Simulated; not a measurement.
The system is GdPd3.

```
CELL_PARAMETERS angstrom
4.08000 0.00000 0.00000
0.00000 4.08000 0.00000
0.00000 0.00000 4.08000
ATOMIC_POSITIONS crystal
Gd 0.00000 0.00000 0.00000
Pd 0.50000 0.50000 0.00000
Pd 0.50000 0.00000 0.50000
Pd 0.00000 0.50000 0.50000
```

```yaml
Program: an electronic-structure code
Task: relaxation of cell and atoms
Functional: revPBE
Potentials_or_basis: built-in PAW
Cutoff: "420 eV (not typed: the program's choice for these potentials)"
k_mesh: 7 × 7 × 7
Occupations: fermi-dirac, width 0.05 eV
Spin: collinear spin, ferromagnetic start
Starting_moments: "[7.0, 0.0, 0.0, 0.0] μB"
```

At the start: volume 16.98 Å³/atom.

Q: Where does the relaxation end?

A: It ends after 6 steps and the volume is 18.24 Å³/atom (+7.4 %); space group Pm-3m (No. 221, to 0.05 Å); moment 7.04 μB per cell.

Step by step:
| step | energy change (eV) | largest force (eV/Å) | volume (Å³) |
| --- | --- | --- | --- |
| 1 | 0.0000 | 0.0000 | 67.92 |
| 2 | -0.0167 | 0.0000 | 78.34 |
| 3 | -0.1374 | 0.0000 | 73.67 |
| 4 | -0.1399 | 0.0000 | 72.88 |
| 5 | -0.1399 | 0.0000 | 72.97 |
| 6 | -0.1415 | 0.0000 | 72.97 |

Final structure:
```
CELL_PARAMETERS angstrom
4.17884 0.00000 0.00000
0.00000 4.17884 0.00000
0.00000 0.00000 4.17884
ATOMIC_POSITIONS crystal
Gd 0.00000 0.00000 0.00000
Pd 0.50000 0.50000 0.00000
Pd 0.50000 0.00000 0.50000
Pd 0.00000 0.50000 0.50000
```

Caveat: the plane-wave basis is chosen anew once the cell has moved, so the energies of steps on either side of that aren't comparable; without U or exact exchange the f levels are misplaced, which can close gaps and shift moments and volumes; the PAW data sets come from PBE, with cores solved anew for the run's functional, which leaves a small shift of forces and pressure.

Run time: the revPBE cell relaxation behind this (4 atoms in its input) took 13 s (wall time) on 2 threads of Intel Xeon 6975P-C (Granite Rapids), with a peak memory of 0.51 GiB. Command: `dft run input.yaml --threads 2 --pin off --max-ram 5632MiB --backend cpu --events-out ev --progress --plain --runs-dir out`. The host was shared with other jobs. The program was a development build.
